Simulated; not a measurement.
EuCo2P2:

```
Eu Co P
1.0
    -1.89076    1.89076    5.43496
     1.89076   -1.89076    5.43496
     1.89076    1.89076   -5.43496
Eu Co P
1 2 2
Direct
  0.00000 0.00000 0.00000
  0.25000 0.75000 0.50000
  0.75000 0.25000 0.50000
  0.35210 0.35210 0.00000
  0.64790 0.64790 0.00000
```

The cell is a database's computed one.

Base run:

| Quantity | Value |
| --- | --- |
| Program | unnamed code |
| Functional | PBEsol |
| Potentials or basis | built-in PAW |
| Cutoff | 420 eV (not typed: the program's choice for these potentials) |
| k mesh | 10 × 10 × 10 |
| Occupations | fermi-dirac, width 0.05 eV |
| Spin | no spin polarisation |

Its results: band gap on the k mesh none (metal or under the smearing width); pressure -9.2 GPa; largest force 0.790 eV/Å.

Q: The run is repeated on the same cell with these changes: spin from no spin polarisation to collinear spin, antiferromagnetic start. What comes out?

A: Band gap on the k mesh none (metal or under the smearing width); pressure -4.4 GPa; net moment 7.77 μB per cell; site moments Eu +6.67; Co +0.46; P -0.02 μB; largest force 0.421 eV/Å.

Caveats: without U or exact exchange the f levels are misplaced, which can close gaps and shift moments and volumes; the PAW data sets come from PBE, with cores solved anew for the run's functional, which leaves a small shift of forces and pressure; spin-orbit coupling is left out, which moves the levels of the heavy elements (some runs); the starting moments weren't kept (some runs).

Timing: of two timed runs behind this (PBEsol single point; inputs of 5 atoms), the shorter took 17 s of wall time and the longer 95 s, on one thread of Intel Xeon at 2.3 GHz. Launch command: `dft run input.yaml --threads 1 --pin off --max-ram 3584MiB --backend cpu --events-out ev --progress --plain --runs-dir out`. The hosts were shared with other jobs. The program was a development build.
